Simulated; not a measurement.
Runs of the program on Sb. Symmetry: Im-3m, No. 229, cubic system. The conventional cell has a = 3.743 Å, b = 3.743 Å, c = 3.743 Å, α = 90.00°, β = 90.00°, γ = 90.00°. Sb (site symmetry m-3m) has 8 Sb at 3.24 Å as nearest neighbours. This isn't the form of Sb at room conditions, which is rhombohedral.

```csv
task,level,cell,smearing,gap on the mesh (eV),pressure (GPa),relaxed volume (Å³/atom)
single point,PBE,as given,gaussian 0.028 eV,none,3.2,-
relaxation of cell and atoms,RPBE+D3(BJ),relaxed,fermi-dirac 0.05 eV,none,0.0,(a)
single point,PBE,as given,gaussian 0.026 eV,none,3.1,-
relaxation of cell and atoms,PBE+D3(BJ),relaxed,fermi-dirac 0.05 eV,none,0.0,26.17
single point,PBE,as given,gaussian 0.023 eV,none,3.1,-
single point,PBE,as given,gaussian 0.025 eV,none,3.1,-
single point,PBE,as given,gaussian 0.013 eV,none,3.1,-
single point,PBE,as given,gaussian 0.017 eV,none,3.1,-
```

Alike in all rows: potentials or basis built-in PAW; no spin polarisation; k mesh 10 × 10 × 10; cutoff (eV) 420.

**Question.** Fill in the values left out.

**Answer.** (a) 19.80.

Caveats: the plane-wave basis is chosen anew once the cell has moved, so the energies of steps on either side of that aren't comparable (some runs); pairwise dispersion overbinds metals, which lowers pressure and volume (some runs); the volume moved by over 15 % (some runs); the PAW data sets come from PBE, with cores solved anew for the run's functional, which leaves a small shift of forces and pressure (some runs).

A k mesh can miss the band edges, and the runs leave out spin-orbit coupling on Sb.

A gap of «none» marks a metal or a gap under the smearing width.

Wall-clock times: PBE single point (6 runs), 0.49 s each; PBE+D3(BJ) cell relaxation, 1.5 s; RPBE+D3(BJ) cell relaxation, 2.8 s. They ran on 2 threads of Arm Neoverse V2. Launch command: `dft run input.yaml --threads 2 --pin off --max-ram 5632MiB --backend cpu --events-out ev --progress --plain --runs-dir out`. This isn't a like-for-like benchmark. The hosts were shared, so the times are rough. The program was a development build.
